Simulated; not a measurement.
Here is a calculation.

input.yaml

```yaml
crystal:
  lattice:
    - [2.988, 0.0, 0.0]
    - [0.0, 2.988, 0.0]
    - [0.0, 0.0, 2.988]
  atoms:
    - { symbol: Pd, position: [0.5, 0.5, 0.5] }
    - { symbol: Cu, position: [0.0, 0.0, 0.0] }
hamiltonian:
  xc: pbesol
  pseudopotentials: { kind: paw }
kpoints:
  mp_grid: { grid: [9, 9, 9] }
scf:
  occupations: { method: fermi_dirac, width: 0.05 }
output:
  forces: true
  stress: true
  eigenvalues: true
relax:
  f_tol: 0.01
  max_steps: 40
  cell: { stress_tol: 0.05, p_target: 10.0 }
```

Potentials or basis: built-in PAW.

Run with:

```sh
$ dft run input.yaml --threads 2 --pin off --max-ram 5632MiB --backend cpu --events-out ev --progress --plain --runs-dir out
```

Question: Estimate the space group after relaxing (to 0.05 Å).

Answer: Pm-3m (No. 221).

Question: What does it give for the band gap on the k mesh?

Answer: None (metal or under the smearing width).

Final structure:
```yaml
crystal:
  lattice:
    - [2.91498, 0.00000, 0.00000]
    - [0.00000, 2.91498, 0.00000]
    - [0.00000, 0.00000, 2.91498]
  atoms:
    - { symbol: Pd, position: [0.50000, 0.50000, 0.50000] }
    - { symbol: Cu, position: [0.00000, 0.00000, 0.00000] }
```

Run time: the PBEsol cell relaxation behind this (2 atoms in its input) took 3.8 s of wall time on 2 threads of Arm Neoverse V1, with a peak memory of 0.3 GiB. The host was shared with other jobs. The program was a development build.
